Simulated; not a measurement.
The system is CdO.

```xyz
4
Lattice="3.6439 0.0000 0.0000 -1.8219 3.1557 0.0000 0.0000 0.0000 5.7285" Properties=species:S:1:pos:R:3 pbc="T T T"
Cd    0.0000    2.1038    5.7208
Cd    1.8219    1.0519    2.8566
O     0.0000    2.1038    2.2126
O     1.8219    1.0519    5.0768
```

Measurements of this composition are mostly on another form, of space group No. 225.

| Item | Value |
| --- | --- |
| Program | unnamed code |
| Task | relaxation of cell and atoms |
| Functional | LDA |
| Potentials or basis | all-electron LAPW, scalar-relativistic |
| Basis error allowed | 0.002 eV/atom |
| k mesh | 6 × 6 × 4 |
| Occupations | fermi-dirac, width 0.05 eV |
| Spin | no spin polarisation |

At the start: volume 16.47 Å³/atom.

Task: Where does the relaxation end?

Result: Over 6 steps the energy falls by 19.8 meV/atom and the volume is 15.49 Å³/atom (-6.0 %); space group P6_3mc (No. 186, to 0.05 Å).

The path:
```csv
step,energy change (eV),largest force (eV/Å),volume (Å³)
1,0.0000,0.0149,65.87
2,-0.0790,0.0261,61.98
3,-0.0791,0.0166,62.00
4,-0.0793,0.0010,61.98
5,-0.0793,0.0006,61.95
6,-0.0793,0.0005,61.95
```

Final structure:
```yaml
crystal:
  lattice:
    - [3.58404, 0.00000, 0.00000]
    - [-1.79202, 3.10387, 0.00000]
    - [0.00000, 0.00000, 5.56845]
  atoms:
    - { symbol: Cd, position: [0.33333, 0.66667, 0.99656] }
    - { symbol: Cd, position: [0.66667, 0.33333, 0.49656] }
    - { symbol: O, position: [0.33333, 0.66667, 0.38834] }
    - { symbol: O, position: [0.66667, 0.33333, 0.88834] }
```

Caveat: the k mesh is thin for a metal, which can move the energy by tens of meV per atom.

Time and hardware: the LDA cell relaxation behind this (4 atoms in its input) took 73 s (wall time) on 2 threads of Arm Neoverse V1, with a peak memory of 0.41 GiB. The command was `dft run input.yaml --threads 2 --pin off --max-ram 6144MiB --backend cpu --events-out ev --progress --plain --runs-dir out`. The host was shared, so the time is rough. The program was a development build.
